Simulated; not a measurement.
# ZrS (Fm-3m): notebook, part 2 of 2

The steps go on from the part before.

## (4) Relaxation of cell and atoms, revPBE+D4

input.yaml reads:

```yaml
crystal:
  lattice:
    - [0.0, 2.625, 2.625]
    - [2.625, 0.0, 2.625]
    - [2.625, 2.625, 0.0]
  atoms:
    - { symbol: Zr, position: [0.0, 0.0, 0.0] }
    - { symbol: S, position: [0.5, 0.5, 0.5] }
hamiltonian:
  xc: revpbe
  pseudopotentials: { kind: paw }
  dispersion: d4
kpoints:
  mp_grid: { grid: [9, 9, 9] }
scf:
  occupations: { method: fermi_dirac, width: 0.05 }
output:
  forces: true
  stress: true
  write_density: true
  write_potential: true
  elf: true
  volumetric_format: npy
relax:
  f_tol: 0.01
  max_steps: 40
  cell: { stress_tol: 0.05 }
```

Potentials or basis: built-in PAW.

Run with:

```bash
$ dft run input.yaml --threads 2 --pin off --max-ram 5632MiB --backend cpu --events-out ev --progress --plain --runs-dir out
```

Standard output:

```text
Warning: RAYON_NUM_THREADS=2 ignored (pool sized by the plan → 2); use --threads N
Engine: dft, x86_64-unknown-linux-gnu
Pseudopotentials: kind: paw
Pseudopotential: Zr, paw, valence charge 12, recommended cutoff 420 eV (normal), Zr.paw
Pseudopotential: S, paw, valence charge 6, recommended cutoff 420 eV (normal), S.paw
Functional definition: revPBE
  parameter kappa = 1.245
  parameter beta = 0.06672455060314922
  exchange = pbe_x(kappa = kappa, mu = beta*pi^2/3)
  correlation = pbe_c(beta = beta)
Crystal: 2 atoms, lattice volume = 36.176 Å³
Basis set: ecut = 420 eV, 725 PW (Γ), exchange–correlation on 50×50×50 points (8 copies of the dense FFT grid, shifted against one another)
Bands: 13, of which v1, the nominal top of the filled ones, is band 9 counted from 1 (8 counted from 0)
Symmetry: 48 space group operations
[... 110 lines left out ...]
--- Stress (GPa, compression-positive) ---
       -0.005182      -0.000000      -0.000000
       -0.000000      -0.005182      -0.000000
       -0.000000      -0.000000      -0.005182
  P = ⅓ Tr σ = -0.0052 GPa (-0.052 kbar)
--- Band table (eV; the first three rows and the last of 35) ---
  k-point 0: bands = ["-34.5485", "-12.5190", "-12.5190", "-12.5190", "-0.6895", "11.8118", "11.8118", "11.8118", "13.9531", "13.9531", "13.9531", "14.6618", "14.6618", "17.6507", "22.6032", "27.8279", "27.8279"]
  k-point 1: bands = ["-34.5448", "-12.5693", "-12.5232", "-12.5232", "-0.5209", "10.9340", "11.2223", "11.2223", "14.2270", "14.2270", "14.2814", "15.4836", "15.4836", "18.3368", "23.1277", "26.9213", "27.2192"]
  k-point 2: bands = ["-34.5353", "-12.6936", "-12.5335", "-12.5335", "-0.0692", "9.4239", "10.3195", "10.3195", "14.7562", "14.8945", "14.8945", "17.1833", "17.1833", "19.6713", "23.6973", "25.5313", "25.5313"]
  k-point 34: bands = ["-34.5070", "-12.7713", "-12.7200", "-12.6480", "0.5410", "8.8440", "9.4339", "9.4696", "14.9461", "15.9328", "17.3154", "17.8714", "18.2421", "22.5668", "23.3078", "23.8509", "25.1540"]
--- Relaxed structure (4 steps of the walk, 4 accepted, 1 SCFs on fresh bases) ---
  F+E_penalty+E_count = -5097.04452356 eV   max|allowed force component| = 1.210e-29 eV/Å   (the final SCF, on the basis selected at the relaxed cell)
  cell:  # Å, volume = 34.6491 Å³
    - [7.961518795976745e-35, 2.587541238279979, 2.587541238279979]
    - [2.587541238279979, -6.082600363726847e-34, 2.587541238279979]
    - [2.587541238279979, 2.587541238279979, -8.916901057567282e-34]
  atoms:
    - { symbol: Zr, position: [-1.528515828878444e-35, 1.6813674117663348e-35, 4.126992737972322e-35] }
    - { symbol: S, position: [0.49999999999999994, 0.49999999999999994, 0.49999999999999994] }
```

rho_z.tsv:

```text
# z_ang	rho[e/angstrom^3]
# format = dft-planar-average/11
# lattice	0.000000000	2.587541238	2.587541238
# lattice	2.587541238	-0.000000000	2.587541238
# lattice	2.587541238	2.587541238	-0.000000000
# sites	2
# site	40	0.000000000	0.000000000	0.000000000
# site	16	2.587541238	2.587541238	2.587541238
0.000000	7.737759e-1
0.146373	7.653456e-1
0.292747	7.348836e-1
0.439120	6.753113e-1
0.585494	5.922055e-1
0.731867	5.062766e-1
[... 17 lines left out ...]
3.366589	7.348836e-1
3.512962	7.653456e-1
```

v_z.tsv:

```text
# z_ang	v_es[eV]	v_tot[eV]
# format = dft-planar-average/11
# xc	revpbe
# density_cutoff_ev	1680
# datasets	Zr=:simpson_from_first_knot:soft:shift=254339	S=:simpson_from_first_knot:soft:shift=322589
# lattice	0.000000000	2.587541238	2.587541238
# lattice	2.587541238	-0.000000000	2.587541238
# lattice	2.587541238	2.587541238	-0.000000000
# sites	2
# site	40	0.000000000	0.000000000	0.000000000
# site	16	2.587541238	2.587541238	2.587541238
0.000000	5.794434e-1	-1.149527e1
0.146373	8.965505e-1	-1.115445e1
0.292747	1.805207e0	-1.016295e1
0.439120	3.184221e0	-8.637886e0
0.585494	4.838100e0	-6.792897e0
0.731867	6.458311e0	-4.968520e0
[... 17 lines left out ...]
3.366589	1.805207e0	-1.016295e1
3.512962	8.965505e-1	-1.115445e1
```

Run time: 3.6 s. Hardware: 2 threads of Intel Xeon 6975P-C (Granite Rapids), shared host; peak memory 0.37 GiB.

Results:

- Free energy: -5097.0445 eV
- Relaxed volume: 17.32 Å³/atom
- Relaxed cell: a = 3.659 Å, b = 3.659 Å, c = 3.659 Å, α = 60.00°, β = 60.00°, γ = 60.00°
- Space group after relaxing (to 0.05 Å): Fm-3m (No. 225)
- Energy gained by relaxing: 13.8 meV/atom
- Ionic steps: 5
- Pressure after relaxing: 0.0 GPa
- Band gap on the k mesh: none (metal or under the smearing width)

Step by step:
| step | energy change (eV) | largest force (eV/Å) | volume (Å³) |
| --- | --- | --- | --- |
| 1 | 0.0000 | 0.0000 | 36.18 |
| 2 | -0.0177 | 0.0000 | 33.77 |
| 3 | -0.0278 | 0.0000 | 34.72 |
| 4 | -0.0278 | 0.0000 | 34.65 |
| 5 | -0.0276 | 0.0000 | 34.65 |

Final structure:
```cif
data_structure
_symmetry_space_group_name_H-M 'P 1'
_symmetry_Int_Tables_number 1
_cell_length_a 3.6593
_cell_length_b 3.6593
_cell_length_c 3.6593
_cell_angle_alpha 60.000
_cell_angle_beta 60.000
_cell_angle_gamma 60.000
_cell_volume 34.65
loop_
_atom_site_label
_atom_site_type_symbol
_atom_site_fract_x
_atom_site_fract_y
_atom_site_fract_z
_atom_site_occupancy
Zr1 Zr 0.00000 0.00000 0.00000 1
S1 S 0.50000 0.50000 0.50000 1
```

Levels at points of the mesh, in eV from the Fermi level:
```tsv
k point	band 7	band 8	band 9	band 10	band 11	band 12
(0.00, 0.00, 0.00)	-3.53	-3.53	-1.38	-1.38	-1.38	-0.68
```

Caveat: the plane-wave basis is chosen anew once the cell has moved, so the energies of steps on either side of that aren't comparable; pairwise dispersion overbinds metals, which lowers pressure and volume; the PAW data sets come from PBE, with cores solved anew for the run's functional, which leaves a small shift of forces and pressure.

## (5) The runs side by side

| level | pressure (GPa) | relaxed volume (Å³/atom) |
| --- | --- | --- |
| RPBE+D4 | 0.0 | 17.34 |
| revPBE+D3(BJ) | 0.0 | 16.92 |
| revPBE+D4 | 0.0 | 17.32 |

Alike in all rows: task relaxation of cell and atoms; potentials or basis built-in PAW; no spin polarisation; cell relaxed; k mesh 9 × 9 × 9; cutoff (eV) 420; smearing fermi-dirac 0.05 eV.

Caveats: the plane-wave basis is chosen anew once the cell has moved, so the energies of steps on either side of that aren't comparable; the PAW data sets come from PBE, with cores solved anew for the run's functional, which leaves a small shift of forces and pressure; pairwise dispersion overbinds metals, which lowers pressure and volume (some runs).

Total energies depend on the potentials used, so only differences within one code and one set of settings carry meaning.
